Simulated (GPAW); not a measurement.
Runs of GPAW 26.7.0 on Ag. Symmetry: P6_3/mmc, No. 194, hexagonal system. The conventional cell has a = 2.930 Å, b = 2.930 Å, c = 4.790 Å, α = 90.00°, β = 90.00°, γ = 120.00°. Around Ag (site symmetry -6m2) lie 12 Ag at 2.93 Å. This isn't the form of Ag at room conditions, which is fcc.

```csv
level,cell,target pressure,gap on the mesh (eV),pressure (GPa),relaxed volume (Å³/atom)
PBEsol,relaxed to 10 GPa,10 GPa,none,10.1,-
PBEsol+D4,relaxed,-,none,0.1,16.33
PBEsol,relaxed to 5 GPa,5 GPa,none,5.0,-
PBEsol,relaxed,-,none,0.0,16.77
PBEsol,relaxed to 20 GPa,20 GPa,none,20.1,-
PBEsol+D3(BJ),relaxed,-,none,0.1,(a)
PBEsol,relaxed to 2 GPa,2 GPa,none,2.1,-
PBEsol+D3(BJ)+ATM,relaxed,-,none,0.1,16.19
```

Alike in all rows: task relaxation of cell and atoms; potentials or basis PAW data sets generated in the run's folder for this functional, pw; no spin polarisation; k mesh 8 × 8 × 4; cutoff (eV) 600; smearing fermi-dirac 0.05 eV.

Estimate the missing entries.

(a) 16.02.

Caveats: the real-space grid changes only in steps as the cell moves; pairwise dispersion overbinds metals, which lowers pressure and volume (some runs); the volume moved by over 15 % at a fixed basis, so the end points are rough (some runs).

A k mesh can miss the band edges, and the runs leave out spin-orbit coupling on Ag.

A gap of «none» marks a metal or a gap under the smearing width.

Runs at the PBE level aren't shown here.

Cost: 8 timed runs behind this (inputs of 2 atoms) needed 1.9 to 3.3 min of wall time each (median 2.5 min), on one thread of Arm Neoverse V1 or Intel Xeon Platinum 8559C (Emerald Rapids). For example: PBEsol+D4 cell relaxation, 1.9 min; PBEsol+D3(BJ) cell relaxation, 1.9 min; PBEsol cell relaxation (5 runs), 2.3 to 3.3 min each. Each time covers all that its run computed. The hosts were shared with other jobs, which can slow a run.
